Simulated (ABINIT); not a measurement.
The system is NbAgO3.

```
Ag Nb O
1.0
     4.02399    0.00000    0.00000
     0.00000    4.02399    0.00000
     0.00000    0.00000    4.02399
Ag Nb O
1 1 3
Direct
  0.50000 0.50000 0.50000
  0.00000 0.00000 0.00000
  0.00000 0.00000 0.50000
  0.00000 0.50000 0.00000
  0.50000 0.00000 0.00000
```

The cell comes from a database or a generator and needn't be the stable form of this composition.

Base run:

- Program: ABINIT 10.8.3 (patched build)
- Functional: TB-mBJ
- Potentials or basis: JTH PAW LDA v2.0
- Cutoff: 762 eV
- k mesh: 7 × 7 × 7
- Occupations: fermi-dirac, width 0.05 eV
- Spin: no spin polarisation

Its results: band gap on the k mesh 1.59 eV, direct.

The run is repeated on the same cell with these changes: functional from TB-mBJ to PBEsol; potentials or basis from JTH PAW LDA v2.0 to PseudoDojo NC SR PBEsol v0.4.1 standard; cutoff from 762 eV to 1143 eV; valence electrons from 42 to 50. What comes out?

Band gap on the k mesh 1.41 eV, indirect (least direct gap 1.58 eV).

Caveats: the constant c of TB-mBJ comes from the pseudo density here, which moves gaps by up to 0.3 eV between sets of potentials (some runs).

A k mesh can miss the band edges.

Wall times with 5 atoms in the input: PBEsol band structure, 91 s; TB-mBJ band structure, 3.7 min. They ran on 4 MPI ranks of Arm Neoverse V2. Launch command: `mpirun --bind-to none -np 4 abinit run.abi > log 2>&1`. This isn't a like-for-like benchmark. The hosts were shared with other jobs.
